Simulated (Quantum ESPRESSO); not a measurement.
**LaBi under changes of volume**

One of the cells (35.368 Å³/atom); the others are scaled copies at fixed shape and fractional positions:

```
CELL_PARAMETERS angstrom
0.00000 3.28250 3.28250
3.28250 0.00000 3.28250
3.28250 3.28250 0.00000
ATOMIC_POSITIONS crystal
Bi 0.50000 0.50000 0.50000
La 0.00000 0.00000 0.00000
```

```yaml
Program: Quantum ESPRESSO 7.5
Functional: rev-vdW-DF2
Potentials_or_basis: PseudoDojo 0.4.1 SR PBE standard
Cutoff: 1497 eV
Density_cutoff: 5987 eV
k_mesh: 5 × 5 × 5
Occupations: fermi-dirac, width 0.05 eV
Spin: no spin polarisation
```

| volume (Å³/atom) | energy over the lowest point (meV/atom) | pressure (GPa) |
| --- | --- | --- |
| 33.246 | ? | ? |
| 33.954 | 23.66 | 3.6 |
| 34.661 | 10.59 | 2.3 |
| 35.368 | 2.86 | 1.1 |
| 36.076 | 0.00 | 0.1 |
| 36.783 | 1.60 | -0.9 |
| 37.490 | 7.24 | -1.7 |

Problem. What does the run at 33.246 Å³/atom give?

Solution. Energy over the lowest point 42.57 meV/atom; pressure 5.0 GPa.

Worked out: A Birch-Murnaghan fit of order 3 (a polynomial in V^(-2/3)) to the other rows has its minimum at 36.17 Å³/atom with B0 = V·E''(V) = 51 GPa and B' = 3.7. It gives 42.63 meV/atom at 33.246 Å³/atom, against the run's 42.57, and -dE/dV = 5.0 GPa, against 5.0.

Energies are extrapolated to zero smearing.

Caveats: the potentials were made for another functional, which shifts forces and pressure.

Run times: 7 timed runs behind this (rev-vdW-DF2 single point; inputs of 2 atoms) took 90 to 96 s of wall time each (median 91 s), on one thread of Arm Neoverse V2. Launch command: `OMP_NUM_THREADS=1 pw.x -in pw.in > pw.out`. The hosts were shared with other jobs.
